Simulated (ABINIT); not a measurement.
# MoP (P-6m2) in ABINIT: a series of runs, part 2 of 2

ABINIT 10.8.3 (patched build). Earlier steps stand in the parts before.

### Step 3. Band structure, PBE

run.abi

```
# Datasets: ground state, then fixed potential
ndtset 2

# Pseudopotentials
pp_dirpath "./"
pseudos "Mo_ONCV_PBE-1.2.upf, P_ONCV_PBE-1.2.upf"

# Structure
acell 3*1.0
rprim
     6.0905872997     0.0000000000     0.0000000000
    -3.0452936498     5.2746033255     0.0000000000
     0.0000000000     0.0000000000     6.0301160637
ntypat 2
znucl 42 15
natom 2
typat 1 2
xcart
     0.0000000000     0.0000000000     0.0000000000
    -0.0000000003     3.5164022172     3.0150580318

# Plane-wave basis
ecut 40.0

# Exchange and correlation
ixc 11

# Bands and occupations
occopt 3
tsmear 0.00183747

# SCF cycle
nstep 100

# Output
iomode 3
prtwf 0
prteig 0
prtebands 0
prtden1 1
prtvha1 1
prtvclmb1 1
prtpot1 1
prtelf1 1

# Dataset 1
kptopt1 1
ngkpt1 10 10 8
nshiftk1 1
shiftk1 0.0 0.0 0.0
nband1 14
tolvrs1 1.0e-10

# Dataset 2: bands along G-M-K-G-A-L-H-A
iscf2 -2
getden2 1
nband2 18
nbdbuf2 2
tolwfr2 1.0e-12
kptopt2 -7
ndivsm2 6
prteig2 1
kptbounds2
     0.0000000000     0.0000000000     0.0000000000
     0.5000000000     0.0000000000     0.0000000000
     0.3333333333     0.3333333333     0.0000000000
     0.0000000000     0.0000000000     0.0000000000
     0.0000000000     0.0000000000     0.5000000000
     0.5000000000     0.0000000000     0.5000000000
     0.3333333333     0.3333333333     0.5000000000
     0.0000000000     0.0000000000     0.5000000000
```

Potentials or basis: SG15 NC PBE v1.2.

The run is started by

```bash
$ abinit run.abi > log 2>&1
```

run.abo:

```text
.Version 10.8.3 of ABINIT
 DATASET    1 : space group P-6 m 2 (#187); Bravais hP (primitive hexag.)
================================================================================
 Values of the parameters that define the memory need for DATASET  1.
     intxc =       0    ionmov =       0      iscf =       7    lmnmax =       6
     lnmax =       6     mgfft =      36  mpssoang =       3    mqgrid =    3001
     natom =       2  nloc_mem =       1    nspden =       1   nspinor =       1
    nsppol =       1      nsym =      12    n1xccc =       0    ntypat =       2
    occopt =       3   xclevel =       2
       mpw =        2360          nfft =       46656          nkpt =          70
================================================================================
================================================================================

 DATASET    2 : space group P-6 m 2 (#187); Bravais hP (primitive hexag.)
================================================================================
 Values of the parameters that define the memory need for DATASET  2.
     intxc =       0    ionmov =       0      iscf =      -2    lmnmax =       6
     lnmax =       6     mgfft =      36  mpssoang =       3    mqgrid =    3001
     natom =       2  nloc_mem =       1    nspden =       1   nspinor =       1
    nsppol =       1      nsym =      12    n1xccc =       0    ntypat =       2
    occopt =       3   xclevel =       2
       mpw =        2369          nfft =       46656          nkpt =          66
================================================================================
================================================================================

--------------------------------------------------------------------------------
------------- Echo of variables that govern the present computation ------------
--------------------------------------------------------------------------------
 -outvars: echo values of preprocessed input variables --------
            acell      1.0000000000E+00  1.0000000000E+00  1.0000000000E+00 Bohr
              amu      9.59400000E+01  3.09737620E+01
             ecut      4.00000000E+01 Hartree
           getden1          0
           getden2          1
             iscf1          7
             iscf2         -2
[... 769 lines left out ...]
    2      0.00000000001764     1.86079991634280     1.59549999892267
 length scales=  1.000000000000  1.000000000000  1.000000000000 bohr
              =  0.529177210544  0.529177210544  0.529177210544 angstroms
 Eigenvalues (hartree) for nkpt=  66  k points:
 kpt#   1, nband= 18, wtk=  1.00000, kpt=  0.0000  0.0000  0.0000 (reduced coord)
  -1.71796   -0.76832   -0.76037   -0.76037    0.01935    0.37758    0.40998    0.40998
   0.50560    0.54114    0.54114    0.68347    0.68347    0.73707    0.86113    0.86113
   0.86155    1.03763
 kpt#   2, nband= 18, wtk=  1.00000, kpt=  0.0500  0.0000  0.0000 (reduced coord)
  -1.71793   -0.76828   -0.76068   -0.76044    0.02105    0.37698    0.40809    0.41145
   0.49365    0.54044    0.55440    0.67556    0.67994    0.74359    0.84897    0.86705
   0.87971    1.02981
 kpt#   3, nband= 18, wtk=  1.00000, kpt=  0.1000  0.0000  0.0000 (reduced coord)
  -1.71785   -0.76816   -0.76159   -0.76065    0.02607    0.37329    0.40490    0.41580
   0.47401    0.53844    0.57786    0.65646    0.67066    0.76004    0.84258    0.88345
   0.90117    1.01115
 kpt#   4, nband= 18, wtk=  1.00000, kpt=  0.1500  0.0000  0.0000 (reduced coord)
  -1.71772   -0.76797   -0.76301   -0.76097    0.03420    0.36334    0.40477    0.42277
   0.45477    0.53539    0.60298    0.63339    0.65820    0.77946    0.84392    0.90746
   0.92007    0.99050
 kpt#   5, nband= 18, wtk=  1.00000, kpt=  0.2000  0.0000  0.0000 (reduced coord)
[... 233 lines left out ...]
   0.45681    0.48612    0.58583    0.62498    0.66991    0.86251    0.87860    0.95766
   1.01403    1.04987
 kpt#  64, nband= 18, wtk=  1.00000, kpt=  0.0556  0.0556  0.5000 (reduced coord)
  -1.71711   -0.77887   -0.76047   -0.75967    0.10990    0.25043    0.42203    0.42486
   0.46321    0.47708    0.58285    0.63116    0.65421    0.84459    0.86603    0.97816
   1.04880    1.05357
 kpt#  65, nband= 18, wtk=  1.00000, kpt=  0.0278  0.0278  0.5000 (reduced coord)
  -1.71719   -0.77905   -0.75968   -0.75948    0.10926    0.24523    0.42894    0.42941
   0.46804    0.47166    0.58074    0.63738    0.64377    0.82918    0.85602    1.00134
   1.04678    1.06221
 kpt#  66, nband= 18, wtk=  1.00000, kpt=  0.0000  0.0000  0.5000 (reduced coord)
  -1.71722   -0.77911   -0.75941   -0.75941    0.10905    0.24344    0.43118    0.43118
   0.46985    0.46985    0.57996    0.64008    0.64008    0.82316    0.85232    1.01653
   1.04620    1.04620

== END DATASET(S) ==============================================================
================================================================================

 -outvars: echo values of variables after computation  --------
            acell      1.0000000000E+00  1.0000000000E+00  1.0000000000E+00 Bohr
           etotal1    -7.5225845346E+01
            fcart1    -0.0000000000E+00  2.0419698370E-28 -0.0000000000E+00
                      -0.0000000000E+00 -2.0419698370E-28 -0.0000000000E+00
            rprim      6.0905872997E+00  0.0000000000E+00  0.0000000000E+00
                      -3.0452936498E+00  5.2746033255E+00  0.0000000000E+00
                       0.0000000000E+00  0.0000000000E+00  6.0301160637E+00
           strten1    -8.9933224268E-05 -8.9933224241E-05 -6.5657564392E-05
                       0.0000000000E+00  0.0000000000E+00 -9.7563069812E-14
           xangst      0.0000000000E+00  0.0000000000E+00  0.0000000000E+00
                       1.7639495509E-11  1.8607999163E+00  1.5954999989E+00
             xred      0.0000000000E+00  0.0000000000E+00  0.0000000000E+00
                       3.3333333333E-01  6.6666666667E-01  5.0000000000E-01
 Calculation completed.
```

Hardware: 1 thread of Arm Neoverse V2, shared host.

What came out:

```yaml
Free_energy: -2046.9995 eV
Pressure: 2.4 GPa
Band_gap_on_the_k_mesh: none (metal or under the smearing width)
Valence_electrons_inside_the_program's_atomic_spheres: Mo 10.60; P 2.91
```

Levels at the corners of the path, in eV from the Fermi level:
```
point  band 6  band 7  band 8  band 9  band 10  band 11  band 12  band 13  band 14  band 15
    Γ   -4.17   -3.29   -3.29   -0.69     0.28     0.28     4.15     4.15     5.61     8.99
    M   -7.24   -3.93   -3.72   -1.25    -0.42     1.73     2.37     4.67     6.17     8.40
    K   -6.55   -5.23   -3.75   -1.51    -0.06     0.70     0.82     6.83     8.86    10.90
    Γ   -4.17   -3.29   -3.29   -0.69     0.28     0.28     4.15     4.15     5.61     8.99
    A   -7.82   -2.71   -2.71   -1.66    -1.66     1.34     2.97     2.97     7.95     8.75
    L   -6.13   -5.28   -4.43   -1.03     1.45     1.85     3.57     5.08     6.22     6.67
    H   -6.88   -5.69   -3.24   -1.30     1.55     3.29     4.22     4.31     4.98     5.51
    A   -7.82   -2.71   -2.71   -1.66    -1.66     1.34     2.97     2.97     7.95     8.75
```
